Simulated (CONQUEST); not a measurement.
# Nb4N3 (I4/mmm) in CONQUEST: settings compared

The runs below take Nb4N3 through density of states, polarisation, with LDA-VWN, AM05.

All numbers are computed with CONQUEST 1.3; they aren't measurements. Logs are shortened: lines on timing, memory, paths and dates and some standing lists are left out, and cuts for length are marked.

**1. The structure**

Symmetry: I4/mmm, No. 139, tetragonal system. The conventional cell has a = 4.429 Å, b = 4.429 Å, c = 8.712 Å, α = 90.00°, β = 90.00°, γ = 90.00°. Nb (site symmetry mmm) has 4 N at 2.18 to 2.21 Å as nearest neighbours. Nb (site symmetry 4mm) is surrounded by 5 N at 2.21 Å. N (site symmetry 4/mmm) has 6 Nb at 2.21 Å as nearest neighbours. N (site symmetry -4m2) has 6 Nb at 2.18 to 2.21 Å as nearest neighbours.

The cell comes from a database or a generator and needn't be the stable form of this composition.

**2. Density of states, LDA-VWN (atoms moved at random, drawn with an rms of 0.05 Å)**

The input, Conquest_input:

```
IO.Title Nb4N3
IO.Coordinates coords.dat
IO.FractionalAtomicCoords T
IO.Iprint 2
IO.Iprint_init 1
General.NumberOfSpecies 2
General.PseudopotentialType hamann
General.DistanceUnits A
General.FunctionalType -1007
General.DifferentFunctional T
AtomMove.TypeOfRun static
AtomMove.FullStress T
Grid.GridCutoff 30
DM.SolutionMethod diagon
Diag.MPMesh T
Diag.GammaCentred T
Diag.MPMeshX 5
Diag.MPMeshY 5
Diag.MPMeshZ 3
Diag.kT 0.00183747
minE.SCTolerance 1e-3
Diag.SmearingType 1
Diag.MPOrder 1
SC.MaxIters 100
IO.AtomChargeOutput T
SC.MaxPulay 12
IO.writeDOS T
IO.write_proj_DOS T
%block ChemicalSpeciesLabel
1 92.910 Nb
2 14.010 N
%endblock
```

The input, coords.dat:

```
    4.4292100000     0.0000000000     0.0000000000
    0.0000000000     4.4292100000     0.0000000000
    0.0000000000     0.0000000000     8.7118080000
14
  0.4857660000   0.0038380000   0.4998890000 1 T T T
  0.9857660000   0.5038380000   0.9998890000 1 T T T
  0.4892365000   0.5006965000   0.7555565000 1 T T T
  0.9892365000   0.0006965000   0.2555565000 1 T T T
  0.0036230000   0.9994380000   0.7533700000 1 T T T
  0.5036230000   0.4994380000   0.2533700000 1 T T T
  0.4989880000   0.0095110000   0.0014190000 1 T T T
  0.9989880000   0.5095110000   0.5014190000 1 T T T
  0.0005815000   0.0012565000   0.9988745000 2 T T T
  0.5005815000   0.5012565000   0.4988745000 2 T T T
  0.0058425000   0.4962535000   0.2498445000 2 T T T
  0.5058425000   0.9962535000   0.7498445000 2 T T T
  0.4928345000   0.9904005000   0.2537235000 2 T T T
  0.9928345000   0.4904005000   0.7537235000 2 T T T
```

The input, Conquest_input (lines added for PostProcessCQ):

```
Process.Job pdos
Process.min_DOS_E -0.9930
Process.max_DOS_E 0.3070
Process.sigma_DOS 0.003
Process.n_DOS 501
Process.pDOS_l_resolved T
```

Potentials or basis: PseudoDojo NC LDA, SZP, grid cutoff 30 Ha.

Command:

```
> Conquest
> PostProcessCQ   # after the lines are added to Conquest_input
```

The log of the run:

```text
Simulation cell dimensions:     4.4292 A  x     4.4292 A  x     8.7118 A

      Atomic coordinates (A )
         Atom         X         Y         Z  Species
            1    4.0659    0.0321    8.2296        1
            2    8.2509    4.2171   16.4611        1
            3    4.0949    4.1908   12.4387        1
            4    8.2799    0.0058    4.2072        1
            5    0.0303    8.3653   12.4027        1
            6    4.2153    4.1803    4.1712        1
            7    4.1765    0.0796    0.0234        1
            8    8.3615    4.2646    8.2548        1
            9    0.0049    0.0105   16.4444        2
           10    4.1899    4.1955    8.2129        2
           11    0.0489    4.1536    4.1132        2
           12    4.2339    8.3386   12.3446        2
           13    4.1250    8.2896    4.1770        2
           14    8.3100    4.1046   12.4085        2

         Monkhorst-Pack mesh:   5 x   5 x   3 gamma-centred
        This calculation includes non-local pseudopotentials,
         with a maximum core radius of      8.20847943

    Job title: Nb4N3
    Job to be run: static calculation

    Ground state search:
      Support functions represented with PAO basis
      1:1 PAO to SF mapping
      Non-spin-polarised electrons
      Solving for the K matrix using diagonalisation
      Using order  1 Methfessel-Paxton smearing

    Integration grid size:     24 x   24 x   48

    Integration grid spacing:  0.185 A  x 0.185 A  x 0.181 A

    Number of species:  2
    --------------------------------------------------------
    |   #  mass (au)  Charge (e)  SF Rad (A )  NSF  Label  |
    --------------------------------------------------------
    |   1     92.910      13.000        4.614   13  Nb     |
    |   2     14.010       5.000        3.137    9  N      |
    --------------------------------------------------------
          SCF tolerance:                 0.00100000
          SCF iterations:               100

    LibXC version:  6. 2. 2
    Using the LDA functional Slater exchange
    Using the LDA functional Vosko, Wilk & Nusair (VWN5)

           radial cut-off to be used is taken to be max PAO cut-off radius for this species:    8.208479

           greatest ang. mom. for making density from PAOs:  2

           radial cut-off to be used is taken to be max PAO cut-off radius for this species:    5.483972

           greatest ang. mom. for making density from PAOs:  2
    Minimum blocs/proc is      432. Maximum blocs/proc is      432
    set_atom_dens: In set_atomic_density, electrons :     134.000000000000
 matrix_size & matrix_size_padH =          158         158

    Screened ion int: energy:    -411.241773849659 Ha

    new_SC_potl: Starting.  Tolerance:  0.10000E-02

    PulayMixSC: Starting Pulay mixing, A_up =  0.500 A_dn =  0.500
    PulayMixSC: Spin non-polarised calculation.
          Harris-Foulkes Energy            :      -562.090763379824239 Ha
          GroundState Energy (kT --> 0)    :      -562.090848164215913 Ha
          Free Energy (E-TS)               :      -562.090890556411750 Ha
          DFT Total Energy                 :      -559.710512249203020 Ha
          Total number of electrons        :       134.000000000000114
    PulayMixSC: Pulay iteration     1 residual:              0.49609E-02
          Harris-Foulkes Energy            :      -561.812648978802144 Ha
          GroundState Energy (kT --> 0)    :      -561.812569538296657 Ha
          Free Energy (E-TS)               :      -561.812529818043913 Ha
          DFT Total Energy                 :      -559.690328828326528 Ha
          Total number of electrons        :       134.000473793677713
    PulayMixSC: Pulay iteration     2 residual:              0.48128E-02
          Harris-Foulkes Energy            :      -561.337594139836710 Ha
          GroundState Energy (kT --> 0)    :      -561.337688781759653 Ha
          Free Energy (E-TS)               :      -561.337736102721124 Ha
          DFT Total Energy                 :      -561.298732464342834 Ha
          Total number of electrons        :       134.000558270029813
    PulayMixSC: Pulay iteration     3 residual:              0.66670E-03
    PulayMixSC: Reached SCF tolerance of  0.66670E-03 after      3 iterations
      | Number of electrons      =       134.000558
      |* band energy as 2Tr[K.H] =      -131.066802387695503 Ha
      |  screened ion-ion energy =      -411.241773849658898 Ha
      |  Ha correction           =         3.520275034288111 Ha
      |  XC correction           =       -22.787991674338166 Ha
      | GS Energy with kT -> 0   =      -561.337688781759653 Ha
      | Free Energy as E-TS      =      -561.337736102721124 Ha
      |* Harris-Foulkes energy   =      -561.337594139836710 Ha
      |* DFT total energy        =      -561.298732464342834 Ha
      |  estimated accuracy      =        -0.038861675493877 Ha
    get_E_and_F: Change in energy during last step of electronic optimisation:  0.47505E+00

    BIBLIOGRAPHY: Please consider citing the following references in the conquest.bib file

    CONQUEST:         Bowler2002pt, Miyazaki2004, Nakata2020
    Basis:            Bowler2019
    DM:               Bowler:2006xr
    Pseudopotentials: Hamann2013, Bowler2019
    XC references from LibXC:
      P. A. M. Dirac.,  Math. Proc. Cambridge Philos. Soc. 26, 376 (1930)

    Warnings written to file Conquest_warnings; please check
```

Wall time 28 s (1 thread of Intel Xeon 6975P-C (Granite Rapids), shared host); peak memory 0.41 GiB.

The run converged, but some of its settings lie outside the range that counts as converged (typed here: minE.SCTolerance = 1e-3; SC.MaxPulay = 12), so its numbers aren't taken as properties of the crystal.

What came out:

```
Free energy            : -15274.7780 eV
Band gap on the k mesh : none (metal or under the smearing width)
Mulliken charges       : Nb +0.59, +0.63, +0.62, +0.69; N -0.86, -0.84, -0.83 e
```

Caveat: the log labels positions in bohr as Å; the atomic basis is small; Mulliken charges move with the basis; the basis of atomic orbitals isn't converged, which shifts pressures, moduli and gaps.

**3. Polarisation, AM05**

The input, Conquest_input:

```
IO.Title Nb4N3
IO.Coordinates coords.dat
IO.FractionalAtomicCoords F
IO.Iprint 2
IO.Iprint_init 1
General.NumberOfSpecies 2
General.PseudopotentialType hamann
General.FunctionalType -120135
General.DifferentFunctional T
AtomMove.TypeOfRun static
AtomMove.FullStress T
Grid.GridCutoff 100
DM.SolutionMethod diagon
Diag.MPMesh T
Diag.GammaCentred T
Diag.MPMeshX 1
Diag.MPMeshY 1
Diag.MPMeshZ 1
Diag.kT 0.00099223
minE.SCTolerance 1e-6
SC.MaxIters 100
IO.AtomChargeOutput T
General.CalcPol T
General.PolDir 0
%block ChemicalSpeciesLabel
1 92.910 Nb
2 14.010 N
%endblock
```

The input, coords.dat:

```
    8.3699938485     0.0000000000     0.0000000000
    0.0000000000     8.3699938485     0.0000000000
    0.0000000000     0.0000000000    16.4629311703
14
  0.0000000000   4.1849969242   0.0000000000 1 T T T
  4.1849969242   0.0000000000   8.2314655852 1 T T T
  0.0000000000   0.0000000000   4.1795760397 1 T T T
  4.1849969242   4.1849969242  12.4110416248 1 T T T
  0.0000000000   0.0000000000  12.2833551307 1 T T T
  4.1849969242   4.1849969242   4.0518895455 1 T T T
  0.0000000000   4.1849969242   8.2314655852 1 T T T
  4.1849969242   0.0000000000   0.0000000000 1 T T T
  0.0000000000   0.0000000000   0.0000000000 2 T T T
  4.1849969242   4.1849969242   8.2314655852 2 T T T
  0.0000000000   4.1849969242   4.1157327926 2 T T T
  4.1849969242   0.0000000000  12.3471983777 2 T T T
  0.0000000000   4.1849969242  12.3471983777 2 T T T
  4.1849969242   0.0000000000   4.1157327926 2 T T T
```

Potentials or basis: PseudoDojo NC PBEsol, SZ, grid cutoff 100 Ha.

Command:

```
> Conquest
```

The log of the run:

```text
Simulation cell dimensions:     8.3700 a0 x     8.3700 a0 x    16.4629 a0

      Atomic coordinates (a0)
         Atom         X         Y         Z  Species
            1    0.0000    4.1850    0.0000        1
            2    4.1850    0.0000    8.2315        1
            3    0.0000    0.0000    4.1796        1
            4    4.1850    4.1850   12.4110        1
            5    0.0000    0.0000   12.2834        1
            6    4.1850    4.1850    4.0519        1
            7    0.0000    4.1850    8.2315        1
            8    4.1850    0.0000    0.0000        1
            9    0.0000    0.0000    0.0000        2
           10    4.1850    4.1850    8.2315        2
           11    0.0000    4.1850    4.1157        2
           12    4.1850    0.0000   12.3472        2
           13    0.0000    4.1850   12.3472        2
           14    4.1850    0.0000    4.1157        2

         Monkhorst-Pack mesh:   1 x   1 x   1 gamma-centred
        This calculation includes non-local pseudopotentials,
         with a maximum core radius of      8.30698119

    Job title: Nb4N3
    Job to be run: static calculation

    Ground state search:
      Support functions represented with PAO basis
      1:1 PAO to SF mapping
      Non-spin-polarised electrons
      Solving for the K matrix using diagonalisation
      Using Fermi-Dirac smearing

    Integration grid size:     40 x   40 x   80

    Integration grid spacing:  0.209 a0 x 0.209 a0 x 0.206 a0
[... 135 lines left out ...]
      | Free Energy as E-TS      =      -558.710098437018019 Ha
      |* Harris-Foulkes energy   =      -558.706382704657813 Ha
      |* DFT total energy        =      -558.706382617405211 Ha
      |  estimated accuracy      =        -0.000000087252602 Ha

      ========================================================

                    Bulk Polarization
                    ==================

WARNING: This system may be metallic: please take care with polarisation

    Direction:  1
    Total polarisation:       -0.362851220709E-02 e / Bohr^2
    Quantum of polarisation:   0.725717671987E-02 e / Bohr^2
    Total polarisation:       -0.207604477870E+00 C / m^2
    Direction:  2
    Total polarisation:       -0.362852288939E-02 e / Bohr^2
    Quantum of polarisation:   0.725717671987E-02 e / Bohr^2
    Total polarisation:       -0.207605089055E+00 C / m^2
    Direction:  3
    Total polarisation:        0.181009454378E-01 e / Bohr^2
    Quantum of polarisation:   0.142741324537E-01 e / Bohr^2
    Total polarisation:        0.103564136265E+01 C / m^2

    force: Forces on atoms (Ha/a0)
    force:  Atom   X              Y              Z
    force:     1  -0.0000000000   0.0000000003  -0.0000302476
    force:     2   0.0000000003  -0.0000000000   0.0000302470
    force:     3  -0.0000000000  -0.0000000000  -0.0820805986
    force:     4   0.0000000003   0.0000000003  -0.0820478090
    force:     5  -0.0000000000  -0.0000000000   0.0820801219
    force:     6   0.0000000003   0.0000000003   0.0820482892
    force:     7  -0.0000000000   0.0000000003   0.0000302470
    force:     8   0.0000000003  -0.0000000000  -0.0000302476
    force:     9   0.0000000000   0.0000000000  -0.0000005259
    force:    10   0.0000000001   0.0000000001   0.0000005262
    force:    11   0.0000000000   0.0000000001   0.0000009152
    force:    12   0.0000000001   0.0000000000  -0.0000009157
    force:    13   0.0000000000   0.0000000001  -0.0000009157
    force:    14   0.0000000001   0.0000000000   0.0000009152

    force: Maximum force :        0.08208060(Ha/a0) on atom         3 in z direction
    force: Force Residual:        0.04386517 Ha/a0
    force: Total stress:        -24.13272451    -0.00000000     0.00000000 GPa
                             0.00000000   -24.13272451     0.00000000
                             0.00000000     0.00000000    61.99376022
    force: Average pressure:     -4.57610373 GPa

    force: Finished force
    get_E_and_F: Change in energy during last step of electronic optimisation: -0.13938E-05

    BIBLIOGRAPHY: Please consider citing the following references in the conquest.bib file

    CONQUEST:         Bowler2002pt, Miyazaki2004, Nakata2020
    Basis:            Bowler2019
    DM:               Bowler:2006xr
    Pseudopotentials: Hamann2013, Bowler2019
    XC references from LibXC:
      R. Armiento and A. E. Mattsson.,  Phys. Rev. B 72, 085108 (2005)
      R. Armiento and A. E. Mattsson.,  Phys. Rev. B 72, 085108 (2005)

    Warnings written to file Conquest_warnings; please check
```

It took 50 s on 1 thread of Intel Xeon 6975P-C (Granite Rapids), shared host; peak memory 1 GiB.

These settings aren't checked as converged: the numbers below hold their error.

What came out:

```yaml
Free_energy: -15203.2763 eV
Pressure: -4.6 GPa
Largest_force: 4.221 eV/Å
Band_gap_on_the_k_mesh: 0.78 eV
Mulliken_charges: Nb +0.47, +0.80; N -0.76, -0.89 e
```

Caveat: the k mesh is coarse (spacing up to 1.42 Å⁻¹), so the values aren't converged; the potentials were made for another functional, which shifts forces and pressure; the atomic basis is small; Mulliken charges move with the basis; an odd mesh through Γ misses points on the zone boundary, where band edges often lie; the basis of atomic orbitals isn't converged, which shifts pressures, moduli and gaps.
